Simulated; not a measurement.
ZrO2 (Fm-3m): G0W0 against its settings

ZrO2 (started from an entry of an open crystallographic database), relaxed with r2SCAN; one-shot G0W0 without spin-orbit coupling. Calculated for a static, non-magnetic cell.

```xyz
3
Lattice="0.0000 2.5447 2.5447 2.5447 0.0000 2.5447 2.5447 2.5447 0.0000" Properties=species:S:1:pos:R:3 pbc="T T T"
Zr    0.0000    0.0000    0.0000
O     1.2724    1.2724    1.2724
O     3.8171    3.8171    3.8171
```

Gaps are read over the mesh points alone. G0W0 values are finite-basis, finite-mesh values.
```tsv
start	potentials	frequency model	mesh	empty bands	screening cutoff (eV)	Kohn-Sham gap (eV)	G0W0 gap (eV)
PBE	PAW	contour deformation	6×6×6	74	100	3.36	4.65
PBE	PAW	contour deformation	6×6×6	180	180	3.36	4.81
PBE	PAW	contour deformation	6×6×6	350	260	3.36	4.90
HSE06	PAW	contour deformation	6×6×6	180	180	4.98	5.40
r2SCAN	PAW	contour deformation	6×6×6	180	180	3.89	4.94
PBE0	PAW	contour deformation	6×6×6	180	180	5.73	5.62
PBE	PAW	Godby-Needs pole	6×6×6	180	180	3.36	4.74
PBE	PAW	contour deformation	8×8×8	53	80	3.36	4.63
PBE	norm-conserving	contour deformation	6×6×6	180	180	3.36	4.80
```

G0W0 moves the gap on the mesh from 3.36 eV (PBE) to 4.90 eV (X to Γ). Renormalisation factors Z lie between 0.74 and 0.80.

Raising bands and cutoff together moves the gap by +0.16 eV (100 to 180 eV), then +0.09 eV (180 to 260 eV); the last step is still large, so the basis limit isn't reached. Starting from HSE06 (4.98 eV against PBE's 3.36 eV) gives 5.40 eV, +0.59 eV from G0W0@PBE at the same screening cutoff. Starting from r2SCAN (3.89 eV against PBE's 3.36 eV) gives 4.94 eV, +0.13 eV from G0W0@PBE at the same screening cutoff. Starting from PBE0 (5.73 eV against PBE's 3.36 eV) gives 5.62 eV, +0.81 eV from G0W0@PBE at the same screening cutoff. The Godby-Needs plasmon pole differs from contour deformation by -0.07 eV. Norm-conserving potentials (wave cutoff 1240 eV against 420 eV) shift the quasiparticle gap by -0.01 eV and the PBE gap by 0.00 eV. r2SCAN runs take a wave cutoff of 500 eV.

Run times: 9 timed runs behind this (inputs of 3 atoms) took 5.7 to 31 s of wall time each (median 14 s), on one NVIDIA H100 GPU, with 2 threads of AMD EPYC 7R13 (Zen 3). The hosts were shared, so the times are rough. The program was a development build.
